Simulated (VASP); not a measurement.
TlCoF3:

```
Tl Co F
1.0
     4.20032    0.00000    0.00000
     0.00000    4.20032    0.00000
     0.00000    0.00000    4.20032
Tl Co F
1 1 3
Direct
  0.00000 0.00000 0.00000
  0.50000 0.50000 0.50000
  0.50000 0.50000 0.00000
  0.50000 0.00000 0.50000
  0.00000 0.50000 0.50000
```

The cell comes from a database or a generator and needn't be the stable form of this composition.

Program: VASP 6.6.1. Alike in all runs: cell as given; cutoff (eV) 520. Hardware: 1 thread of Intel(R) Xeon(R) Platinum 8375C CPU @ 2.90GHz (Ice Lake), on a shared host.

Q: Order these runs on this cell by their wall time, lowest first.
A. task band structure; level PBEsol; potentials or basis VASP PAW PBE potentials, release 64 (Tl_d, Co, F); spin collinear, ferromagnetic start; k mesh 6 × 6 × 6; smearing fermi-dirac 0.05 eV; further INCAR settings ALGO = Fast; EDIFF = 1e-07
B. task single point; level PBE; potentials or basis VASP PAW PBE potentials, release 64 (Tl_d, Co, F); spin collinear, ferromagnetic start; k mesh 6 × 6 × 6; smearing gaussian 0.011 eV; further INCAR settings ALGO = Normal; EDIFF = 1e-06
C. task band structure; level LDA; potentials or basis VASP PAW LDA potentials, release 64 (Tl_d, Co, F); spin collinear, ferromagnetic start, SOC; k mesh 5 × 5 × 5; smearing fermi-dirac 0.05 eV; further INCAR settings ALGO = Normal; EDIFF = 1e-06

A: B (52 s), A (150 s), C (460 s).

Caveats: a cell with one magnetic atom can't hold antiferromagnetic order, which such compounds often take.
